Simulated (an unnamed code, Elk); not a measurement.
# Deforming AlP

```yaml
crystal:
  lattice:
    - [0.00000, 2.72550, 2.72550]
    - [2.72550, 0.00000, 2.72550]
    - [2.72550, 2.72550, 0.00000]
  atoms:
    - { symbol: Al, position: [0.00000, 0.00000, 0.00000] }
    - { symbol: P, position: [0.75000, 0.75000, 0.75000] }
```

Atom numbers follow the list: Al1, P2.

The cell is COD entry 9008831, as deposited and not checked against the literature; nothing was relaxed. It is an old determination, and later ones may differ.

The calculation used Elk 11.2.3 with local patches, DFT, PBE, all-electron APW+lo, Dirac cores, scalar-relativistic bands.

The runs use a Γ-centred 10×10×10 k mesh, Fermi–Dirac smearing of 0.0816 eV, R·Kmax = 8 on the mean sphere radius, lmax = 10, no spin polarisation; local orbitals for empty d or f shells were added to the species files; the unnamed code's LAPW agrees with Elk's plain run of this crystal within 0.15 eV in the gap (where the two part, Elk's levels and gaps are left out).

Semilocal functionals give too small gaps.

x, y and z are the Cartesian axes of the cell as listed; fractional coordinates follow a strain, and an engineering shear is twice the off-diagonal strain component.

Vzz stands for the principal value of largest size of the field-gradient tensor, whatever its axis.

(1) With this change (x and y strained by -3 %, z held), what becomes of the field gradients and gap?

Answers

(1) Vzz in 10²¹ V/m²: Al1 0 → -0.28 (η = 0.00), P2 0 → 0.37 (η = 0.00); gap on the k mesh 1.57 → 1.34 eV.

Wall times with 2 atoms in the input: unnamed code, 20 s, on one thread of Arm Neoverse N1 or Arm Neoverse V1 (where recorded). Each time covers all that its run computed. Some hosts were shared with other jobs. The unnamed code was a development build.
